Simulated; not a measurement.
Au:

```xyz
1
Lattice="0.0000 2.0350 2.0350 2.0350 0.0000 2.0350 2.0350 2.0350 0.0000" Properties=species:S:1:pos:R:3 pbc="T T T"
Au    0.0000    0.0000    0.0000
```

Base run:

| Item | Value |
| --- | --- |
| Program | unnamed code |
| Functional | PBEsol |
| Potentials or basis | all-electron LAPW, non-relativistic |
| Cutoff | 250 eV |
| Density cutoff | 999 eV |
| Basis error allowed | 0.001 eV/atom |
| k mesh | 11 × 11 × 11 |
| Occupations | fermi-dirac, width 0.05 eV |
| Spin | no spin polarisation |

Its results: pressure 28.7 GPa.

**Question.** The run is repeated on the same cell with these changes: potentials or basis from all-electron LAPW, non-relativistic to all-electron PAW datasets made for the crystal. What comes out?

**Answer.** Pressure 1.7 GPa.

Caveats: the pressure on the cell as given is tens of GPa (some runs); relativity is left out, which matters for the heavier elements (some runs).

Not every run made on this cell is shown here.

Run times: of two timed runs behind this (PBEsol band structure), the shorter took 7.2 s of wall time and the longer 9.1 s, on one thread of Arm Neoverse V1. The hosts were shared with other jobs. The program was a development build.
